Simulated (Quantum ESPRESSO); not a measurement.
# TaS2 (P6_3/mmc) in Quantum ESPRESSO: equation of state with PBE+D4

Aim: the equation of state of TaS2 with PBE+D4.

Everything below comes from runs of Quantum ESPRESSO 7.5. Logs are shortened: lines on timing, memory, paths and dates and some standing lists are left out, and cuts for length are marked.

**1. The crystal as given**

The structure is hexagonal, space group P6_3/mmc (No. 194). The conventional cell has a = 3.339 Å, b = 3.339 Å, c = 12.551 Å, α = 90.00°, β = 90.00°, γ = 120.00°. Ta (site symmetry -6m2) is surrounded by 6 S at 2.47 Å. S (site symmetry 3m) has 3 Ta at 2.47 Å as nearest neighbours.

The cell is a database's computed one.

**2. Equation of state, PBE+D4**

Contents of run.py:

```python
import numpy as np
from ase.calculators.espresso import Espresso, EspressoProfile
from ase import Atoms

atoms = Atoms(['Ta', 'Ta', 'S', 'S', 'S', 'S'],
              cell=[[3.3385202152, 0.0, 0.0], [-1.6692601076, 2.8912433174, 0.0], [0.0, 0.0, 12.55107349]],
              scaled_positions=[[0.0, 0.0, 0.75], [0.0, 0.0, 0.25], [0.3333333333, 0.6666666667, 0.37346722], [0.6666666667, 0.3333333333, 0.87346722], [0.6666666667, 0.3333333333, 0.62653278], [0.3333333333, 0.6666666667, 0.12653278]],
              pbc=True)

input_data = {
    'control': {'calculation': 'scf', 'prefix': 'pwscf', 'outdir': './tmp', 'tprnfor': True, 'tstress': True, 'disk_io': 'nowf'},
    'system': {'ecutwfc': 58.0, 'nbnd': 34, 'occupations': 'smearing', 'smearing': 'fd', 'degauss': 0.00367493},
    'electrons': {'conv_thr': 1.2e-09, 'electron_maxstep': 120, 'mixing_beta': 0.5},
}
pseudopotentials = {'Ta': 'Ta.upf', 'S': 'S.upf'}
profile = EspressoProfile(command='pw.x', pseudo_dir='pseudo')
dft = Espresso(profile=profile, input_data=input_data, pseudopotentials=pseudopotentials, kpts=(9, 9, 3), koffset=(0, 0, 0))
from ase.calculators.mixing import SumCalculator
from dftd4.ase import DFTD4
d4 = DFTD4(method='pbe')
atoms.calc = SumCalculator([dft, d4])

from ase.eos import EquationOfState
from ase.units import GPa
cell, v, e = atoms.cell.copy(), [], []
for x in [0.94, 0.96, 0.98, 1.0, 1.02, 1.04, 1.06]:
    atoms.set_cell(cell * x ** (1 / 3), scale_atoms=True)
    v.append(atoms.get_volume() / len(atoms))
    e.append(atoms.get_potential_energy() / len(atoms))
    print(f'V {v[-1]:.6f} A^3/atom  E {e[-1]:.8f} eV/atom')
v0, e0, b0 = EquationOfState(v, e, eos='birchmurnaghan').fit()
print(f'V0 {v0:.5f} A^3/atom  E0 {e0:.6f} eV/atom  B0 {b0 / GPa:.2f} GPa')
```

Potentials or basis: PseudoDojo 0.4.1 SR PBE standard.

Run with:

```bash
$ OMP_NUM_THREADS=1 python run.py
```

Standard output:

```text
V 18.979996 A^3/atom  E -792.08336839 eV/atom
V 19.383826 A^3/atom  E -792.09856151 eV/atom
V 19.787656 A^3/atom  E -792.10603738 eV/atom
V 20.191486 A^3/atom  E -792.10655843 eV/atom
V 20.595315 A^3/atom  E -792.10081805 eV/atom
V 20.999145 A^3/atom  E -792.08944499 eV/atom
V 21.402975 A^3/atom  E -792.07300144 eV/atom
V0 20.01979 A^3/atom  E0 -792.107138 eV/atom  B0 128.57 GPa
```

espresso.pwi:

```text
&CONTROL
   calculation      = 'scf'
   tstress          = .true.
   tprnfor          = .true.
   outdir           = './tmp'
   prefix           = 'pwscf'
   disk_io          = 'nowf'
   pseudo_dir       = 'pseudo'
/
&SYSTEM
   nbnd             = 34
   ecutwfc          = 58.0
   occupations      = 'smearing'
   degauss          = 0.00367493
   smearing         = 'fd'
   ntyp             = 2
   nat              = 6
   ibrav            = 0
/
&ELECTRONS
   electron_maxstep = 120
   conv_thr         = 1.2e-09
   mixing_beta      = 0.5
/
&IONS
/
&CELL
/
&FCP
/
&RISM
/
ATOMIC_SPECIES
Ta 180.94788 Ta.upf
S 32.06 S.upf

K_POINTS automatic
9 9 3  0 0 0

CELL_PARAMETERS angstrom
3.40399801933370 0.00000000000000 0.00000000000000
-1.70199900966685 2.94794875916359 0.00000000000000
0.00000000000000 0.00000000000000 12.79723546556756

ATOMIC_POSITIONS angstrom
Ta 0.0000000000 0.0000000000 9.5979265992  
Ta 0.0000000000 0.0000000000 3.1993088664  
S -0.0000000002 1.9652991729 4.7793479530  
S 1.7019990098 0.9826495863 11.1779656858  
S 1.7019990098 0.9826495863 8.0178875126  
S -0.0000000002 1.9652991729 1.6192697798
```

espresso.pwo:

```text
This program is part of the open-source Quantum ESPRESSO suite
     for quantum simulation of materials; please cite
         "P. Giannozzi et al., J. Phys.:Condens. Matter 21 395502 (2009);
         "P. Giannozzi et al., J. Phys.:Condens. Matter 29 465901 (2017);
         "P. Giannozzi et al., J. Chem. Phys. 152 154105 (2020);
     in publications or presentations arising from this work. More details at

Warning: card &CELL ignored
Warning: card &FCP ignored
Warning: card &RISM ignored

     Message from routine setup:
     using ibrav=0 with symmetry is DISCOURAGED, use correct ibrav instead

     G-vector sticks info
     --------------------
     sticks:   dense  smooth     PW     G-vecs:    dense   smooth      PW
     Sum         661     661    199                51765    51765    8325

     Using Slab Decomposition

     bravais-lattice index     =            0
     lattice parameter (alat)  =       6.4326  a.u.
     unit-cell volume          =     866.6066 (a.u.)^3
     number of atoms/cell      =            6
     number of atomic types    =            2
     number of electrons       =        50.00
     number of Kohn-Sham states=           34
     kinetic-energy cutoff     =      58.0000  Ry
     charge density cutoff     =     232.0000  Ry
     scf convergence threshold =      1.2E-09
     mixing beta               =       0.5000
     number of iterations used =            8  plain     mixing
     Exchange-correlation= PBE
                           (   1   4   3   4   0   0   0)

     celldm(1)=   6.432624  celldm(2)=   0.000000  celldm(3)=   0.000000
     celldm(4)=   0.000000  celldm(5)=   0.000000  celldm(6)=   0.000000

     crystal axes: (cart. coord. in units of alat)
               a(1) = (   1.000000   0.000000   0.000000 )
               a(2) = (  -0.500000   0.866025   0.000000 )
               a(3) = (   0.000000   0.000000   3.759472 )

     reciprocal axes: (cart. coord. in units 2 pi/alat)
               b(1) = (  1.000000  0.577350 -0.000000 )
               b(2) = (  0.000000  1.154701  0.000000 )
               b(3) = (  0.000000 -0.000000  0.265995 )

     PseudoPot. # 1 for Ta read from file:
     Ta.upf
     Pseudo is Norm-conserving + core correction, Zval = 13.0
     Generated using ONCVPSP code by D. R. Hamann
     Using radial grid of 1450 points,  8 beta functions with:
                l(1) =   0
                l(2) =   0
                l(3) =   1
                l(4) =   1
                l(5) =   2
                l(6) =   2
                l(7) =   3
                l(8) =   3

     PseudoPot. # 2 for S  read from file:
     S.upf
     Pseudo is Norm-conserving + core correction, Zval =  6.0
     Generated using ONCVPSP code by D. R. Hamann
     Using radial grid of 1146 points,  6 beta functions with:
                l(1) =   0
                l(2) =   0
                l(3) =   1
                l(4) =   1
                l(5) =   2
                l(6) =   2

     atomic species   valence    mass     pseudopotential
     Ta               13.00   180.94788     Ta( 1.00)
     S                 6.00    32.06000     S ( 1.00)

     24 Sym. Ops., with inversion, found (12 have fractional translation)

   Cartesian axes

     site n.     atom                  positions (alat units)
         1        Ta     tau(   1) = (   0.0000000   0.0000000   2.8196040  )
         2        Ta     tau(   2) = (   0.0000000   0.0000000   0.9398680  )
         3        S      tau(   3) = (  -0.0000000   0.5773503   1.4040396  )
         4        S      tau(   4) = (   0.5000000   0.2886751   3.2837756  )
         5        S      tau(   5) = (   0.5000000   0.2886751   2.3554325  )
         6        S      tau(   6) = (  -0.0000000   0.5773503   0.4756965  )

     number of k points=    24  Fermi-Dirac smearing, width (Ry)=  0.0037
                       cart. coord. in units 2pi/alat
        k(    1) = (   0.0000000   0.0000000   0.0000000), wk =   0.0082305
        k(    2) = (   0.0000000   0.0000000   0.0886649), wk =   0.0164609
        k(    3) = (   0.0000000   0.1283001   0.0000000), wk =   0.0493827
        k(    4) = (   0.0000000   0.1283001   0.0886649), wk =   0.0987654
        k(    5) = (   0.0000000   0.2566001   0.0000000), wk =   0.0493827
        k(    6) = (   0.0000000   0.2566001   0.0886649), wk =   0.0987654
[... 16 lines left out ...]
        k(   23) = (   0.3333333   0.5773503   0.0000000), wk =   0.0164609
        k(   24) = (   0.3333333   0.5773503   0.0886649), wk =   0.0329218

     Dense  grid:    51765 G-vectors     FFT dimensions: (  32,  32, 120)

     Initial potential from superposition of free atoms

     starting charge      49.9980, renormalised to      50.0000
     Starting wfcs are   36 randomized atomic wfcs

     Self-consistent Calculation

     iteration #  1     ecut=    58.00 Ry     beta= 0.50
     Davidson diagonalization with overlap
     ethr =  1.00E-02,  avg # of iterations =  3.2

     Threshold (ethr) on eigenvalues was too large:
     Diagonalizing with lowered threshold

     Davidson diagonalization with overlap
     ethr =  6.59E-04,  avg # of iterations =  2.0

     total energy              =    -349.06387759 Ry
     estimated scf accuracy    <       0.33532101 Ry

     iteration #  2     ecut=    58.00 Ry     beta= 0.50
     Davidson diagonalization with overlap
     ethr =  6.71E-04,  avg # of iterations =  2.0

     total energy              =    -349.07213923 Ry
     estimated scf accuracy    <       0.45255945 Ry

     iteration #  3     ecut=    58.00 Ry     beta= 0.50
     Davidson diagonalization with overlap
     ethr =  6.71E-04,  avg # of iterations =  2.0

     total energy              =    -349.16449055 Ry
     estimated scf accuracy    <       0.03795469 Ry

     iteration #  4     ecut=    58.00 Ry     beta= 0.50
     Davidson diagonalization with overlap
     ethr =  7.59E-05,  avg # of iterations =  1.4

     total energy              =    -349.16800066 Ry
     estimated scf accuracy    <       0.00231768 Ry

     iteration #  5     ecut=    58.00 Ry     beta= 0.50
     Davidson diagonalization with overlap
     ethr =  4.64E-06,  avg # of iterations =  3.0
[... 15 lines left out ...]
     total energy              =    -349.16847272 Ry
     estimated scf accuracy    <       0.00000103 Ry

     iteration #  8     ecut=    58.00 Ry     beta= 0.50
     Davidson diagonalization with overlap
     ethr =  2.06E-09,  avg # of iterations =  2.0

     total energy              =    -349.16847285 Ry
     estimated scf accuracy    <       0.00000003 Ry

     iteration #  9     ecut=    58.00 Ry     beta= 0.50
     Davidson diagonalization with overlap
     ethr =  5.92E-11,  avg # of iterations =  3.8

     total energy              =    -349.16847285 Ry
     estimated scf accuracy    <       0.00000003 Ry

     iteration # 10     ecut=    58.00 Ry     beta= 0.50
     Davidson diagonalization with overlap
     ethr =  5.92E-11,  avg # of iterations =  2.0

     End of self-consistent calculation

          k = 0.0000 0.0000 0.0000 (  6449 PWs)   bands (ev):

   -60.0930 -60.0930 -26.5150 -26.5150 -26.4382 -26.4382 -26.4382 -26.4382
    -5.6718  -5.5229  -4.3137  -4.0459   2.4281   3.2140   5.7675   5.7675
     5.7892   5.7892   5.9530   6.8102   6.8102   6.8312   6.8312   7.6480
     8.9115   9.6362  11.1660  11.1660  11.2534  11.2534  11.2785  11.2785
    11.3174  11.3174

          k = 0.0000 0.0000 0.0887 (  6478 PWs)   bands (ev):

   -60.0930 -60.0930 -26.5150 -26.5150 -26.4382 -26.4382 -26.4382 -26.4382
    -5.6388  -5.5650  -4.2429  -4.1096   2.5918   2.9749   5.7729   5.7729
     5.7837   5.7837   6.3432   6.8156   6.8156   6.8261   6.8261   7.1383
     9.2129   9.5322  11.1774  11.1774  11.2133  11.2133  11.3067  11.3067
    11.3183  11.3183

          k = 0.0000 0.1283 0.0000 (  6467 PWs)   bands (ev):

   -60.0919 -60.0919 -26.5100 -26.5099 -26.4658 -26.4658 -26.4446 -26.4446
    -5.5183  -5.3713  -4.2580  -4.0044   2.6250   3.4015   5.2830   5.3150
     5.6504   5.8977   5.9277   6.3445   6.5571   6.5999   6.8333   7.6878
     8.8078   9.2410  10.9859  11.1378  11.1538  11.2500  11.2529  11.3877
    11.4836  11.6038

          k = 0.0000 0.1283 0.0887 (  6473 PWs)   bands (ev):

   -60.0919 -60.0919 -26.5100 -26.5099 -26.4658 -26.4658 -26.4446 -26.4446
    -5.4859  -5.4131  -4.1903  -4.0643   2.7839   3.1606   5.2888   5.3052
     5.9049   5.9198   5.9298   6.2629   6.5681   6.5895   6.9328   7.3349
     8.9931   9.1823  11.0515  11.1337  11.1609  11.2163  11.2729  11.3462
    11.5214  11.5793
[... 139 lines left out ...]
   -60.0827 -60.0827 -26.6352 -26.6352 -26.5467 -26.5467 -26.4689 -26.4689
    -3.9845  -3.9618  -3.6676  -3.6389   3.2407   3.2746   3.6384   3.6775
     4.5083   4.6295   5.1873   5.2961   5.3351   5.4890   6.4987   6.6767
     8.4360   8.4732  10.8452  10.8826  11.9606  12.0761  12.4736  12.5038
    13.1522  13.2617

          k = 0.3333 0.5774 0.0000 (  6468 PWs)   bands (ev):

   -60.0821 -60.0821 -26.6126 -26.6126 -26.5861 -26.5861 -26.4664 -26.4664
    -3.8668  -3.8668  -3.6143  -3.6143   3.4707   3.4707   3.5558   3.7317
     4.3295   4.3295   4.8335   4.8335   5.3454   5.6723   6.4181   6.4181
     8.8111   8.8111  10.3263  10.3514  12.2844  12.2844  12.5303  12.5303
    13.6021  13.6021

          k = 0.3333 0.5774 0.0887 (  6486 PWs)   bands (ev):

   -60.0821 -60.0821 -26.6126 -26.6126 -26.5861 -26.5861 -26.4664 -26.4664
    -3.8668  -3.8668  -3.6143  -3.6143   3.4627   3.4627   3.5952   3.6825
     4.3811   4.3811   4.7786   4.7786   5.4311   5.5939   6.4301   6.4301
     8.8186   8.8186  10.3331  10.3456  12.1015  12.1015  12.7744  12.7744
    13.5027  13.5027

     the Fermi energy is     8.1853 ev

!    total energy              =    -349.16847286 Ry
     estimated scf accuracy    <          5.9E-10 Ry
     smearing contrib. (-TS)   =      -0.00293334 Ry
     internal energy E=F+TS    =    -349.16553952 Ry

     The total energy is F=E-TS. E is the sum of the following terms:
     one-electron contribution =    -150.03411822 Ry
     hartree contribution      =      90.76651931 Ry
     xc contribution           =     -84.39081357 Ry
     ewald contribution        =    -205.50712704 Ry

     convergence has been achieved in  10 iterations

     Forces acting on atoms (cartesian axes, Ry/au):

     atom    1 type  1   force =     0.00000000   -0.00000000    0.00000000
     atom    2 type  1   force =     0.00000000    0.00000000    0.00000000
     atom    3 type  2   force =    -0.00000000    0.00000000   -0.02450465
     atom    4 type  2   force =     0.00000000   -0.00000000   -0.02450465
     atom    5 type  2   force =    -0.00000000   -0.00000000    0.02450465
     atom    6 type  2   force =     0.00000000    0.00000000    0.02450465

     Total force =     0.049009     Total SCF correction =     0.000044

     Computing stress (Cartesian axis) and pressure

          total   stress  (Ry/bohr**3)                   (kbar)     P=      -52.61
  -0.00039306   0.00000000   0.00000000          -57.82        0.00        0.00
   0.00000000  -0.00039306   0.00000000            0.00      -57.82        0.00
   0.00000000   0.00000000  -0.00028680            0.00        0.00      -42.19

=------------------------------------------------------------------------------=
   JOB DONE.
=------------------------------------------------------------------------------=
```

Wall time 12 min (1 thread of Arm Neoverse V1, shared host); peak memory 0.21 GiB.

What came out:

```
Equilibrium volume                        : 20.02 Å³/atom
Bulk modulus at fixed shape and positions : 129 GPa
Pressure derivative of the bulk modulus   : 4.2
```

Energy against volume, from the lowest point:
| volume (Å³/atom) | energy (meV/atom) |
| --- | --- |
| 18.980 | 23.19 |
| 19.384 | 8.00 |
| 19.788 | 0.52 |
| 20.191 | 0.00 |
| 20.595 | 5.74 |
| 20.999 | 17.11 |
| 21.403 | 33.56 |

Caveat: the cell was scaled at fixed shape and fractional positions, which overstates the stiffness of a crystal with free parameters, most of all of layers and chains. Spin-orbit coupling is left out, which matters for the levels of Ta.
